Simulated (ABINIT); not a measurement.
The system is CaC2.

```
Ca C
1.0
    -1.93430    1.93430    3.20211
     1.93430   -1.93430    3.20211
     1.93430    1.93430   -3.20211
Ca C
1 2
Cartesian
  0.0000 0.0000 0.0000
  0.0000 0.0000 2.5752
  0.0000 0.0000 3.8290
```

The cell comes from a database or a generator and needn't be the stable form of this composition.

| Item | Value |
| --- | --- |
| Program | ABINIT 10.8.3 (patched build) |
| Task | relaxation of cell and atoms |
| Functional | LDA |
| Potentials or basis | PseudoDojo NC SR LDA v0.4.1 standard |
| Cutoff | 1116 eV |
| k mesh | 8 × 8 × 8 |
| Occupations | fermi-dirac, width 0.05 eV |
| Spin | no spin polarisation |

At the start: pressure -4.2 GPa; volume 15.97 Å³/atom.

Problem. Where does the relaxation end?

Solution. Over 9 steps the energy falls by 17.8 meV/atom and the volume is 14.78 Å³/atom (-7.5 %); space group I4/mmm (No. 139, to 0.05 Å).

The path:
| step | energy change (eV) | largest force (eV/Å) | pressure (GPa) | volume (Å³) |
| --- | --- | --- | --- | --- |
| 1 | 0.0000 | 0.2721 | -4.21 | 47.92 |
| 2 | -0.0163 | 0.2363 | -3.54 | 47.31 |
| 3 | -0.0512 | 0.1266 | 0.22 | 44.30 |
| 4 | -0.0521 | 0.0269 | -0.08 | 44.54 |
| 5 | -0.0526 | 0.0351 | -0.24 | 44.58 |
| 6 | -0.0532 | 0.0685 | -0.05 | 44.45 |
| 7 | -0.0533 | 0.0329 | -0.09 | 44.37 |
| 8 | -0.0533 | 0.0006 | -0.01 | 44.35 |
| 9 | -0.0533 | 0.0003 | 0.00 | 44.35 |

Final structure:
```xyz
3
Lattice="-1.8795 1.8795 3.1384 1.8795 -1.8795 3.1384 1.8795 1.8795 -3.1384" Properties=species:S:1:pos:R:3 pbc="T T T"
Ca    0.0000    0.0000    0.0000
C     0.0000    0.0000    2.5115
C     0.0000    0.0000    3.7652
```

Timing: the LDA cell relaxation behind this (3 atoms in its input) took 19 min (wall time) on one thread of Arm Neoverse V1. Command: `abinit run.abi > log 2>&1`. The host was shared with other jobs.
